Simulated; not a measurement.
Crystal: LuP.

```
Lu P
1.0
     0.00000    2.76186    2.76186
     2.76186    0.00000    2.76186
     2.76186    2.76186    0.00000
Lu P
1 1
Cartesian
  0.0195 -0.0245 0.0256
  2.7411 2.7408 2.7699
```

The cell comes from a database or a generator and needn't be the stable form of this composition.

The cell isn't the ideal one: atoms moved at random, drawn with an rms of 0.05 Å.

```yaml
Program: an electronic-structure code
Task: relaxation of the atoms
Functional: RPBE
Potentials_or_basis: built-in PAW
Cutoff: "420 eV (not typed: the program's choice for these potentials)"
k_mesh: 6 × 6 × 6
Occupations: methfessel-paxton, width 0.1 eV
Spin: no spin polarisation
```

At the start: volume 21.07 Å³/atom.

Q: Where does the relaxation end?

A: Over 4 steps the energy falls by 2.5 meV/atom; space group Fm-3m (No. 225, to 0.05 Å).

Step by step:
| step | energy change (eV) | largest force (eV/Å) |
| --- | --- | --- |
| 1 | 0.0000 | 0.2289 |
| 2 | -0.0044 | 0.0774 |
| 3 | -0.0050 | 0.0012 |
| 4 | -0.0050 | 0.0012 |

Final structure:
```yaml
crystal:
  lattice:
    - [0.00000, 2.76186, 2.76186]
    - [2.76186, 0.00000, 2.76186]
    - [2.76186, 2.76186, 0.00000]
  atoms:
    - { symbol: Lu, position: [0.99905, 0.00703, 0.99270] }
    - { symbol: P, position: [0.49902, 0.50709, 0.49273] }
```

Caveat: the PAW data sets come from PBE, with cores solved anew for the run's functional, which leaves a small shift of forces and pressure; the thresholds are loose for stress.

The RPBE relaxation behind this (2 atoms in its input) took 33 s of wall time on one thread of Intel Xeon at 2.8 GHz (Skylake/Cascade Lake), with a peak memory of 0.48 GiB. The command was `dft run input.yaml --threads 1 --pin off --max-ram 2560MiB --backend cpu --events-out ev --progress --plain --runs-dir out`. The host was shared, so the time is rough. The program was a development build.
